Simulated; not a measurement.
**Levels of theory for LaN (Fm-3m)**

Measured values to be reproduced:
- lattice constant a: 5.2928 ± 0.0003 Å (cubic cell parameter a; powder XRD, Rietveld refinement; powder; LaN after high-pressure, high-temperature treatment (8 GPa, 800°C), measured after recovery to ambient; “Defect rocksalt structures in the La-Na-N system”, 2023, pmc:10460642)

The calculated numbers come from an electronic-structure code. Calculated for a static, non-magnetic cell.

A 2-atom cell of LaN started from a crystallographic database, relaxed with r2SCAN. Space group Fm-3m (No. 225), cubic; conventional cell a = 5.306 Å, 18.67 Å³ an atom. La has 6 N at 2.65 Å; N has 6 La at 2.65 Å.

```
CELL_PARAMETERS angstrom
0.00000 2.65275 2.65275
2.65275 0.00000 2.65275
2.65275 2.65275 0.00000
ATOMIC_POSITIONS crystal
La 0.00000 0.00000 0.00000
N 0.50000 0.50000 0.50000
```

Relaxed lattice by functional, symmetry kept:

| functional | k mesh | a (Å) | volume (Å³/atom) |
| --- | --- | --- | --- |
| PBE | 8×8×8 | 5.309 | 18.71 |
| r2SCAN | 8×8×8 | 5.306 | 18.67 |
| PBEsol | 8×8×8 | 5.252 | 18.10 |
| LDA | 8×8×8 | 5.214 | 17.72 |
| HSE06 | 6×6×6 | 5.288 | 18.48 |

Band edges at fixed r2SCAN geometry:
```csv
level,k mesh,gap (eV),kind,edges,least direct gap (eV)
LDA,8×8×8,none (overlap 0.04),–,–,–
PBE,8×8×8,none (overlap 0.01),–,–,–
PBE+SOC,8×8×8,none (overlap 0.02),–,–,–
r2SCAN,8×8×8,0.20,direct,X,0.20
HSE06,6×6×6,0.79,direct,X,0.79
HSE06+SOC,4×4×4,0.65,direct,X,0.65
PBE0,6×6×6,1.47,direct,X,1.47
```
LDA, PBE, PBE+SOC, r2SCAN, HSE06, HSE06+SOC: smearing of 0.02 eV; the others have fixed occupations.
Wave cutoffs: 420 eV, 500 eV (r2SCAN).
Points off the special ones are mesh points or PBE's searched band edges, reused at the other levels.

With HSE06 the gap is 0.79 eV and direct, at X. With PBE+SOC the bands overlap by 0.02 eV (counted from 1, band 16 peaks at X–U (0.10 of the way from X) and band 17 bottoms out at Γ–X (0.90 of the way from Γ)): no gap.

The levels disagree on the kind of gap: direct with r2SCAN, HSE06, HSE06+SOC, PBE0; no gap with LDA, PBE, PBE+SOC.

Set against measured values:
- Lattice constant a, measured 5.2928 Å: PBE 5.309 (+0.3 %), r2SCAN 5.306 (+0.2 %), PBEsol 5.252 (-0.8 %), LDA 5.214 (-1.5 %), HSE06 5.288 (-0.1 %).
The calculated lattice is static; the measured one holds thermal expansion and zero-point motion. Reports marked as nanostructured, strained, doped, implanted or mixed samples, and transport gaps, were set aside.

Only the levels marked +SOC include spin-orbit coupling.

Gaps or overlaps of about a tenth of an eV are at the limit of these meshes: between the points read a gap can be smaller or closed.

The meshes of the hybrids are coarse, so their gaps aren't converged to the digits shown.

Timing: 12 timed runs behind this (inputs of 2 atoms) took 1.8 s to 3.4 min of wall time each (median 8.1 s), on 2 threads of Arm Neoverse N1. For example: LDA single point, 1.8 s; r2SCAN single point, 3.5 s; PBEsol relaxation, 7.7 s; LDA relaxation, 8.4 s; HSE06 single point, 1.7 min; HSE06 relaxation, 2.9 min. Launch command: `dft run input.yaml --threads 2 --pin off --max-ram 2211MiB --backend cpu --events-out ev --progress --plain --runs-dir out`. The times give a sense of scale, and aren't a controlled comparison. The hosts were shared, so the times are rough. The program was a development build.
